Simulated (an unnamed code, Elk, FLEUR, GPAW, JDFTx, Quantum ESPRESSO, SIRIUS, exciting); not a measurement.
# WC: 8 runs at one level of theory

```xyz
2
Lattice="0.0000 2.1927 2.1927 2.1927 0.0000 2.1927 2.1927 2.1927 0.0000" Properties=species:S:1:pos:R:3 pbc="T T T"
W     0.0000    0.0000    0.0000
C     2.1927    2.1927    2.1927
```

The cell is a database's computed one, not the measured one.

Alike in all runs: task equation of state; functional PBEsol; k mesh 10 × 10 × 10; occupations fermi-dirac, width 0.05 eV; no spin polarisation; no spin-orbit coupling.

| program and potentials | plane-wave cutoff (eV) | notes | equilibrium volume (Å³/atom) | bulk modulus (GPa) |
| --- | --- | --- | --- | --- |
| Quantum ESPRESSO, GBRV 1.5 PBEsol | 762 | - | 10.28 | 390.9 |
| JDFTx, PseudoDojo-SR-PBEsol-0.4.1-standard with smoothed tails | 1116 | - | 10.27 | 389.4 |
| Elk, all-electron APW+lo, large basis | - | - | 10.25 | 388.7 |
| GPAW, PAW data sets generated for this functional | 800 | - | 10.24 | 390.8 |
| FLEUR, all-electron, FLAPW | - | - | 10.26 | 388.7 |
| exciting, all-electron LAPW+lo, shipped species files, valence relativity iora* | - | - | 10.26 | 388.5 |
| unnamed code, all-electron LAPW, scalar-relativistic | - | - | 10.25 | 388.8 |
| SIRIUS, PseudoDojo 0.4.1 PBEsol standard (scalar relativistic) | 1127 | - | 10.27 | 389.4 |

The equilibrium volume spans 10.24 (GPAW, PAW data sets generated for this functional) to 10.28 Å³/atom (Quantum ESPRESSO, GBRV 1.5 PBEsol), with all-electron results at 10.25 to 10.26. The bulk modulus spans 388.5 (exciting, all-electron LAPW+lo, shipped species files, valence relativity iora*) to 390.9 GPa (Quantum ESPRESSO, GBRV 1.5 PBEsol), with all-electron results at 388.5 to 388.8.

The functional is the same throughout but for its coding, so the spread measures potentials, basis and numerics; runs on potential files found faulty are left out.

Wall time with 2 atoms in the input: PBEsol equation of state in the unnamed code, 93 s on one thread. Time covers all that its run computed. The hosts were shared, so the times are rough. The unnamed code was a development build. The version of Quantum ESPRESSO was 7.5.
